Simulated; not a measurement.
**Gradients around a point defect in Al2O3 with yttrium replacing Al**

Defect: yttrium replacing Al, neutral cell, 40 atoms; a supercell of Al2O3 (corundum type, R-3c) built from a measured structure from the Crystallography Open Database (COD), with the ions relaxed around the defect (PBE).

```cif
data_YAl15O24
_symmetry_space_group_name_H-M 'R3:H'
_symmetry_Int_Tables_number 146
_cell_length_a 9.5210
_cell_length_b 9.5210
_cell_length_c 12.9956
_cell_angle_alpha 90.000
_cell_angle_beta 90.000
_cell_angle_gamma 120.000
loop_
_atom_site_label
_atom_site_type_symbol
_atom_site_symmetry_multiplicity
_atom_site_Wyckoff_symbol
_atom_site_fract_x
_atom_site_fract_y
_atom_site_fract_z
Y Y 3 a 0.0000 0.0000 0.3779
Al2 Al 9 b 0.1683 0.8332 0.6864
Al5 Al 3 a 0.0000 0.0000 0.1520
Al6 Al 9 b 0.1715 0.8289 0.4829
Al9 Al 3 a 0.0000 0.0000 0.6473
Al10 Al 9 b 0.8298 0.1706 0.3141
Al13 Al 3 a 0.0000 0.0000 0.8506
Al14 Al 9 b 0.8334 0.1729 0.5191
O17 O 9 b 0.8239 0.9881 0.5773
O18 O 9 b 0.3186 0.4874 0.5820
O19 O 9 b 0.1626 0.1569 0.2463
O20 O 9 b 0.3194 0.9830 0.5852
O29 O 9 b 0.2138 0.0137 0.4188
O30 O 9 b 0.6766 0.5040 0.4161
O31 O 9 b 0.8475 0.8520 0.7492
O32 O 9 b 0.6816 0.0106 0.4132
```

One atom of each set is listed; the run and its k-mesh use a cell of 40 atoms with edges of 7.00, 7.00, 7.00 Å.

Computed with an electronic-structure code: DFT, PBE, plane waves and PAW (field gradients read without the response of the frozen cores, which leaves them typically 4 to 6 % off), scalar-relativistic, 420 eV cutoff, Γ-centred 4×4×4 k-points, Fermi–Dirac smearing 0.01 eV.

C_Q = eQV_zz/h, which is 24.18 MHz for Q = 1 b and V_zz = 10²¹ V/m²; η = (V_xx − V_yy)/V_zz.

Moments used: Q(17O) = -25.58 mb; Q(27Al) = 146.6 mb. A dash for C_Q marks nuclei without such a moment.

(1) List the sites by distance from the defect with their parameters.

Answers

(1) The run is not spin-polarised.

```csv
site,atoms alike,distance (Å),to the next image (Å),V_zz (10²¹ V/m²),η,C_Q (MHz)
Y,1,0.00,7.00,14.18,0.00,–
O29,3,2.04,5.40,-5.53,0.71,3.42
O19,3,2.29,5.02,-4.71,0.79,2.91
Al10,3,2.93,5.82,-0.71,0.79,-2.50
Al5,1,2.93,5.67,0.46,0.00,1.64
O17,3,3.06,4.58,-3.11,0.53,1.92
O32,3,3.12,4.99,-4.38,0.42,2.71
Al6,3,3.14,5.61,-1.15,0.53,-4.08
Al14,3,3.35,3.68,-2.00,0.42,-7.07
O18,3,4.56,4.87,-4.28,0.52,2.65
Al13,1,5.79,5.79,0.50,0.00,1.76
```

The nearest sites are listed, then the nearest (where missing) and the farthest of each element: 11 of 16 sites, with |V_zz| up to 3.99 on the others.

In the pure host the sites of Al and O aren't cubic and carry a gradient already, which isn't given here, so their values aren't the defect's effect alone.

The impurity has 6 O at 2.04–2.29 Å.

The defect repeats with the cell of 40 atoms, so it feels its images. Al14, O18 and Al13 lie about as near to a second image as to the first, so V_zz and η there (zeros too) aren't those beside a lone defect. The relaxation keeps the site symmetry 3 of the start, so the impurity can move only along its axis; a start off the site could end lower. Without spin–orbit coupling (the program notes it for Y) the gradients can shift by some per cent, and by up to a factor of two, as the program warns. The cell keeps the host's lattice, and with the defect in it the PBE pressure is 17 GPa.

The run behind this (40 atoms in its input) took 57 s on 4 threads of Intel Xeon 6975P-C (Granite Rapids), with a peak memory of 1.7 GiB. The command was `dft run input.yaml --threads 4 --pin off --max-ram 8192MiB --backend cpu --events-out ev --progress --plain --runs-dir out`. The machine was shared, so the time is rough. The program was a development build.
